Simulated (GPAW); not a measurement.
The system is TiClO.

```
Ti Cl O
1.0
     3.38000    0.00000    0.00000
     0.00000    3.79000    0.00000
     0.00000    0.00000    8.03000
Ti Cl O
2 2 2
Direct
  0.50000 0.00000 0.87800
  0.00000 0.50000 0.12200
  0.00000 0.00000 0.68000
  0.50000 0.50000 0.32000
  0.00000 0.00000 0.06500
  0.50000 0.50000 0.93500
```

Base run:

```yaml
Program: GPAW 26.7.0
Functional: PBEsol
Potentials_or_basis: PAW data sets generated in the run's folder for this functional
Cutoff: 600 eV
Basis: pw
k_mesh: 6 × 6 × 3
Occupations: fermi-dirac, width 0.05 eV
Spin: no spin polarisation
```

Its results: band gap on the k mesh none (metal or under the smearing width); pressure -3.4 GPa; largest force 1.789 eV/Å.

Q: The run is repeated on the same cell with these changes: functional from PBEsol to LDA; potentials or basis from PAW data sets generated in the run's folder for this functional to the program's PAW data sets (release 1.2.1) made for this functional. What comes out?

A: Band gap on the k mesh none (metal or under the smearing width); pressure -7.0 GPa; largest force 1.888 eV/Å.

Caveats: the cutoff is short for stress and forces, so pressures can be off by a GPa or more; the cell's inner coordinates are idealised or old, which leaves forces on the atoms; semilocal functionals often make such compounds metallic where correlation or magnetic order opens a gap, which also shifts bond lengths; this functional lacks dispersion, which binds the layers, so the pressure and a relaxed spacing across them are unreliable (some runs).

Wall time of the runs with 6 atoms in the input: PBEsol single point, 40 s on one thread of AMD EPYC 9R45 (Zen 5); LDA single point, 97 s on one thread of Arm Neoverse V2. Each time covers all that its run computed. The hosts were shared with other jobs.
